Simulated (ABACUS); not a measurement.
A run of ABACUS 3.10.1 is set up as follows.

The input run_abacus.py:

```python
"""ABACUS run from a structure file: ASE reads it, the script writes STRU, KPT and INPUT."""
import re
import subprocess
from ase.io import read
from ase.units import Bohr

atoms = read("POSCAR")
atoms = atoms[(-atoms.numbers).argsort(kind="stable")]  # ABACUS lists atoms element by element
pseudo = {'N': 'N_ONCV_PBE-1.2.upf', 'B': 'B_ONCV_PBE-1.2.upf'}
orbital = {}
magmoms = None
kmesh = [8, 8, 8]
params = {
    'suffix': 'BN',
    'calculation': 'scf',
    'basis_type': 'pw',
    'pseudo_dir': './',
    'symmetry': 1,
    'dft_functional': 'MGGA_X_MS2+GGA_C_REGTPSS',
    'ecutwfc': 97,
    'pseudo_rcut': 10,
    'nspin': 1,
    'nbands': 14,
    'ks_solver': 'dav',
    'smearing_method': 'fd',
    'smearing_sigma': 0.00367493,
    'scf_thr': 1e-08,
    'scf_nmax': 100,
    'mixing_type': 'broyden',
    'mixing_beta': 0.7,
    'cal_force': 1,
    'cal_stress': 1,
    'mixing_tau': 1,
    'out_chg': 1,
    'kpar': 4,
}

symbols = atoms.get_chemical_symbols()
elements = list(dict.fromkeys(symbols))
lines = ["ATOMIC_SPECIES"] + [f"{e} {atoms.get_masses()[symbols.index(e)]:.4f} {pseudo[e]}" for e in elements]
if orbital:
    lines += ["", "NUMERICAL_ORBITAL"] + [orbital[e] for e in elements]
lines += ["", "LATTICE_CONSTANT", f"{1 / Bohr:.10f}", "", "LATTICE_VECTORS"]
lines += [" ".join(f"{x:.10f}" for x in v) for v in atoms.cell]
lines += ["", "ATOMIC_POSITIONS", "Direct"]
for e in elements:
    lines += ["", e, "0.0", str(symbols.count(e))]
    for i, p in enumerate(atoms.get_scaled_positions(wrap=False)):
        if symbols[i] == e:
            mag = "" if magmoms is None else " mag " + " ".join(str(x) for x in (magmoms[i] if isinstance(magmoms[i], list) else [magmoms[i]]))
            lines.append(" ".join(f"{x:.10f}" for x in p) + " 1 1 1" + mag)
open("STRU", "w").write("\n".join(lines) + "\n")
open("KPT", "w").write("K_POINTS\n0\nGamma\n%d %d %d 0 0 0\n" % tuple(kmesh))
open("INPUT", "w").write("INPUT_PARAMETERS\n" + "".join(f"{k:<20s}{v}\n" for k, v in params.items()))

done = subprocess.run(['mpirun', '-np', '4', 'abacus'])
if done.returncode:
    raise SystemExit(done.returncode)
log = open("OUT.BN/running_scf.log").read()
print("final energy (eV):", re.findall(r"FINAL_ETOT_IS (\S+)", log))
```

The input POSCAR:

```
BN
1.0
    1.2511217832      0.7223354983      3.3729344033
   -1.2511217832      0.7223354983      3.3729344033
    0.0000000000     -1.4446709966      3.3729344033
N B
1 1
Direct
    0.6672382000      0.6672382000      0.6672382000
    0.0003288000      0.0003288000      0.0003288000
```

Potentials or basis: SG15 ONCV 1.2 PBE, plane waves.

Command:

```console
$ OMP_NUM_THREADS=1 python run_abacus.py > log
```

What does it give for the pressure?

105.7 GPa.

What does it give for the band gap on the k mesh?

4.78 eV, indirect (least direct gap 5.61 eV).

Stress tensor (GPa, compression positive):
```
116.85   0.00   0.00
  0.00 116.85   0.00
  0.00   0.00  83.54
```

Caveat: the pressure on the cell as given is tens of GPa; the potentials were made for another functional, which shifts forces and pressure. A k mesh can miss the band edges.

Cost: the MS2 band structure behind this (2 atoms in its input) took 53 s on 4 MPI ranks of Intel Xeon Platinum 8488C (Sapphire Rapids). The host was shared, so the time is rough.
